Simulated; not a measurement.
# YbGe2Ru2 (I4/mmm): notebook, part 2 of 2

The steps go on from the part before.

**3. Single point, PBEsol, non-collinear spin, random start**

input.yaml

```yaml
crystal:
  lattice:
    - [-2.1015, 2.1015, 4.8815]
    - [2.1015, -2.1015, 4.8815]
    - [2.1015, 2.1015, -4.8815]
  atoms:
    - { symbol: Yb, position: [0.0, 0.0, 0.0], spin: 0.66, spin_axis: [0.356, -0.338, -0.441] }
    - { symbol: Ru, position: [0.25, 0.75, 0.5], spin: 0.639, spin_axis: [-0.162, -0.597, -0.162] }
    - { symbol: Ru, position: [0.75, 0.25, 0.5], spin: 0.34, spin_axis: [0.32, 0.086, -0.076] }
    - { symbol: Ge, position: [0.625, 0.625, 0.0] }
    - { symbol: Ge, position: [0.375, 0.375, 0.0] }
hamiltonian:
  xc: pbesol
  pseudopotentials: { kind: paw }
magnetization:
  noncollinear: true
  spin_orbit: false
kpoints:
  mp_grid: { grid: [7, 7, 7] }
scf:
  occupations: { method: fermi_dirac, width: 0.05 }
output:
  forces: true
  stress: true
  eigenvalues: true
  write_density: true
  write_potential: true
  elf: true
  volumetric_format: npy
```

Potentials or basis: built-in PAW.

On the command line:

```
> dft run input.yaml --threads 2 --pin off --max-ram 5632MiB --backend cpu --events-out ev --progress --plain --runs-dir out
```

Output:

```text
Warning: RAYON_NUM_THREADS=2 ignored (pool sized by the plan → 2); use --threads N
Engine: dft, aarch64-unknown-linux-gnu
[... 117 lines left out ...]
  k-point 1: bands = ["-55.6541", "-55.6524", "-55.6263", "-55.6246", "-34.9694", "-34.9430", "-25.8623", "-25.8604", "-25.8169", "-25.8151", "-25.7035", "-25.7017", "-25.6573", "-25.6564", "-25.6554", "-25.6545", "-25.6190", "-25.6172", "-7.8296", "-7.8296", "-7.7531", "-7.7528", "-7.7467", "-7.7466", "-7.6675", "-7.6675", "-7.6617", "-7.6614", "-7.6613", "-7.6613", "-7.6432", "-7.6431", "-7.6428", "-7.6428", "-7.6318", "-7.6317", "-7.5905", "-7.5900", "-7.2744", "-7.2744", "-7.2584", "-7.2583", "-7.1830", "-7.1636", "5.4258", "5.4261", "8.4885", "8.4888", "11.0652", "11.0655", "11.8978", "11.8981", "12.6190", "12.6196", "13.1844", "13.1857", "13.7613", "13.7623", "14.1203", "14.1212", "15.3153", "15.3194", "15.3400", "15.3490", "15.5004", "15.5148", "15.6959", "15.7033", "15.7792", "15.8156", "15.9396", "15.9435", "15.9678", "15.9801", "15.9867", "15.9881", "16.0163", "16.0236", "16.0658", "16.1089", "16.1299", "16.1333", "16.1542", "16.1746", "16.2204", "16.2266", "16.8397", "16.8404", "18.0568", "18.0584", "18.3381", "18.3397", "20.2871", "20.2881", "20.4528", "20.4539", "21.5145", "21.5173", "22.1133", "22.1163", "23.0335", "23.0359"]
  k-point 2: bands = ["-55.6468", "-55.6451", "-55.6335", "-55.6317", "-34.9686", "-34.9422", "-25.8740", "-25.8722", "-25.7983", "-25.7965", "-25.7260", "-25.7241", "-25.6490", "-25.6472", "-25.6456", "-25.6438", "-25.6280", "-25.6262", "-7.8303", "-7.8302", "-7.7605", "-7.7600", "-7.7499", "-7.7499", "-7.6678", "-7.6678", "-7.6669", "-7.6662", "-7.6591", "-7.6590", "-7.6478", "-7.6478", "-7.6478", "-7.6477", "-7.6387", "-7.6386", "-7.5839", "-7.5838", "-7.2921", "-7.2894", "-7.2764", "-7.2735", "-7.1803", "-7.1609", "6.0400", "6.0402", "8.6761", "8.6763", "10.9584", "10.9584", "12.3121", "12.3126", "12.6670", "12.6672", "13.0611", "13.0615", "13.5889", "13.5903", "13.6311", "13.6322", "14.9177", "14.9212", "15.0521", "15.0565", "15.3435", "15.3517", "15.6504", "15.6543", "15.6607", "15.6631", "15.7823", "15.7887", "15.9295", "15.9491", "15.9600", "15.9750", "15.9861", "16.0010", "16.0023", "16.0234", "16.0366", "16.0477", "16.0735", "16.0939", "16.1102", "16.1387", "16.5646", "16.5674", "17.9671", "17.9683", "18.2859", "18.2876", "20.7332", "20.7348", "21.6349", "21.6366", "21.6822", "21.6845", "21.8043", "21.8065", "22.2827", "22.2859"]
  k-point 57: bands = ["-55.6557", "-55.6539", "-55.6248", "-55.6231", "-34.9697", "-34.9433", "-25.8483", "-25.8475", "-25.8465", "-25.8457", "-25.6716", "-25.6707", "-25.6698", "-25.6689", "-25.6581", "-25.6563", "-25.6167", "-25.6149", "-7.8287", "-7.8287", "-7.7490", "-7.7488", "-7.7478", "-7.7475", "-7.6755", "-7.6755", "-7.6541", "-7.6540", "-7.6499", "-7.6497", "-7.6440", "-7.6439", "-7.6422", "-7.6422", "-7.6385", "-7.6384", "-7.5842", "-7.5841", "-7.2791", "-7.2629", "-7.2597", "-7.2436", "-7.2046", "-7.1849", "6.1332", "6.1335", "7.1306", "7.1308", "11.0937", "11.0941", "12.6286", "12.6292", "12.6640", "12.6647", "13.0825", "13.0837", "13.4074", "13.4075", "13.8295", "13.8306", "13.8326", "13.8346", "14.7272", "14.7289", "15.7299", "15.7527", "15.7991", "15.8446", "15.8770", "15.9299", "15.9473", "15.9571", "15.9846", "15.9938", "15.9956", "15.9993", "16.0312", "16.0376", "16.1181", "16.1510", "16.1862", "16.1906", "16.4656", "16.4793", "17.8091", "17.8108", "18.3033", "18.3045", "19.4793", "19.4806", "20.0815", "20.0828", "20.3396", "20.3416", "20.3910", "20.3914", "21.0059", "21.0082", "21.5137", "21.5170", "21.9247", "21.9259"]
```

v_z.tsv:

```text
# z_ang	v_es[eV]	v_tot[eV]	b_x[eV]	b_y[eV]	b_z[eV]
# format = dft-planar-average/11
# xc	pbesol
# density_cutoff_ev	1680
# datasets	Yb=:simpson_from_first_knot:soft:shift=-1272958	Ru=:simpson_from_first_knot:soft:shift=-789949	Ge=:simpson_from_first_knot:soft:shift=-1170623
# lattice	-2.101500000	2.101500000	4.881500000
# lattice	2.101500000	-2.101500000	4.881500000
# lattice	2.101500000	2.101500000	-4.881500000
# sites	5
# site	70	0.000000000	0.000000000	0.000000000
# site	44	2.101500000	-0.000000000	2.440750000
# site	44	-0.000000000	2.101500000	2.440750000
# site	32	0.000000000	0.000000000	6.101875000
# site	32	0.000000000	0.000000000	3.661125000
0.000000	5.461196e0	-7.008154e0	7.000137e-5	-6.949743e-5	-8.787078e-5
0.142876	5.548830e0	-6.902479e0	7.075402e-5	-7.026229e-5	-8.882083e-5
0.285752	5.805626e0	-6.590531e0	7.368038e-5	-7.322583e-5	-9.251040e-5
0.428628	6.213617e0	-6.088838e0	8.115598e-5	-8.076654e-5	-1.019254e-4
0.571504	6.743867e0	-5.428099e0	9.700616e-5	-9.671588e-5	-1.218772e-4
0.714380	7.357543e0	-4.655429e0	1.242797e-4	-1.241282e-4	-1.562017e-4
[... 32 lines left out ...]
5.429285	5.805626e0	-6.590531e0	7.368038e-5	-7.322583e-5	-9.251040e-5
5.572161	5.548830e0	-6.902479e0	7.075402e-5	-7.026229e-5	-8.882083e-5
```

Wall time 9 min (2 threads of Arm Neoverse N1, shared host); peak memory 1.1 GiB.

Results:

```
Free energy            : -33819.2625 eV
Pressure               : -0.4 GPa
Largest force          : 0.813 eV/Å
Band gap on the k mesh : none (metal or under the smearing width)
Net moment             : 0.06 μB per cell
Absolute moment        : 0.07 μB per cell
```

Forces on the atoms (eV/Å):
```
Yb   0.000  0.000  0.000
Ru   0.000  0.000  0.000
Ru   0.000  0.000  0.000
Ge   0.000  0.000  0.813
Ge   0.000  0.000 -0.813
```

Stress tensor (GPa, compression positive):
```
-1.74  0.00  0.00
 0.00 -1.74  0.00
 0.00  0.00  2.36
```

Moments on the atoms (μB; x, y, z):
```
Yb   0.03 -0.03 -0.04
Ru   0.00  0.00  0.00
Ru   0.00  0.00  0.00
Ge   0.00  0.00  0.00
Ge   0.00  0.00  0.00
```

Caveat: spin-orbit coupling is left out, which moves the levels of the heavy elements; the cell's inner coordinates are idealised or old, which leaves forces on the atoms; without U or exact exchange the f levels are misplaced, which can close gaps and shift moments and volumes; the PAW data sets come from PBE, with cores solved anew for the run's functional, which leaves a small shift of forces and pressure; the starting moments weren't kept.
